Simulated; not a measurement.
# TiPbO3: the cost of one run

Program: an electronic-structure code, driven from Python. Level of theory: DFT PBE, plane waves, PAW. These are calculated values, not measurements.


## Step 1: Starting point

It takes space group Pm-3m (No. 221, cubic). Conventional cell: a = 3.964 Å, b = 3.964 Å, c = 3.964 Å, α = 90.00°, β = 90.00°, γ = 90.00°. Around Ti (site symmetry m-3m) lie 6 O at 1.98 Å. Around Pb (site symmetry m-3m) lie 12 O at 2.80 Å. Around O (site symmetry 4/mmm) lie 2 Ti at 1.98 Å and 4 Pb at 2.80 Å.

No structure file is read: the coordinates are typed or built in the script.

## Step 2: The code

Input file tipbo3_eos.py:

```python
# -*- coding: utf-8 -*-
"""Equation of state of TiPbO3."""

import dft as az
import numpy as np

vectors0 = np.array([
    [3.9639, 0.0, 0.0],
    [0.0, 3.9639, 0.0],
    [0.0, 0.0, 3.9639],
])
sites = [
    ("Ti", (0.5, 0.5, 0.5)),
    ("Pb", (0.0, 0.0, 0.0)),
    ("O", (0.0, 0.5, 0.5)),
    ("O", (0.5, 0.0, 0.5)),
    ("O", (0.5, 0.5, 0.0)),
]


def make_crystal(cell):
    crystal = az.Crystal(lattice=az.Lattice.of(cell))
    for symbol, position in sites:
        crystal = crystal.atom(symbol, position)
    return crystal

# scale the volume, keep shape and fractions
volumes, energies, pressures = [], [], []
for scale in np.linspace(0.94, 1.06, 7):
    cell = vectors0 * scale ** (1 / 3)
    calc = (
        make_crystal(cell).calculation()
        .basis(41 * az.Ry)
        .occupations("fixed")
        .kpoints(6, 6, 6)
        .stress()
    )
    summary = calc.run().report
    volumes.append(abs(np.linalg.det(cell)) / len(sites))
    energies.append(summary["free_energy_ev"] / len(sites))
    pressures.append(np.trace(summary["stress_gpa"]) / 3)
    print(f"V = {volumes[-1]:8.4f} A^3/atom  F = {energies[-1]:.5f} eV/atom  P = {pressures[-1]:8.3f} GPa")

# third-order Birch-Murnaghan: a cubic in V^(-2/3)
x = np.array(volumes) ** (-2 / 3)
poly = np.polynomial.Polynomial.fit(x, energies, 3).convert()
roots = poly.deriv().roots()
x0 = min((r.real for r in roots if abs(r.imag) < 1e-9 and poly.deriv(2)(r.real) > 0), key=lambda r: abs(r - x.mean()))
v0 = x0 ** -1.5
b0 = 4 / 9 * poly.deriv(2)(x0) * v0 ** (-7 / 3) * 160.21766
b1 = 4 + 2 / 3 * x0 * poly.deriv(3)(x0) / poly.deriv(2)(x0)
print(f"V0 = {v0:.4f} A^3/atom, B0 = {b0:.1f} GPa, dB/dP = {b1:.2f}")
```

## Step 3: The calls as engine input

The engine receives this input (first run):

```yaml
crystal:
  lattice:
    - [3.8829813763376144, 0.0, 0.0]
    - [0.0, 3.8829813763376144, 0.0]
    - [0.0, 0.0, 3.8829813763376144]
  atoms:
    - { symbol: Ti, position: [0.5, 0.5, 0.5] }
    - { symbol: Pb, position: [0.0, 0.0, 0.0] }
    - { symbol: O, position: [0.0, 0.5, 0.5] }
    - { symbol: O, position: [0.5, 0.0, 0.5] }
    - { symbol: O, position: [0.5, 0.5, 0.0] }
basis:
  ecutwfc: 557.833418042754
kpoints:
  mp_grid:
    grid: [6, 6, 6]
scf:
  occupations:
    method: fixed
output:
  stress: true
```

## Step 4: Running it

Launch:

```
> python tipbo3_eos.py
```

What time and memory should one allow on 1 thread of Arm Neoverse V2, shared host?

About 14 s, with a peak of 0.44 GiB.
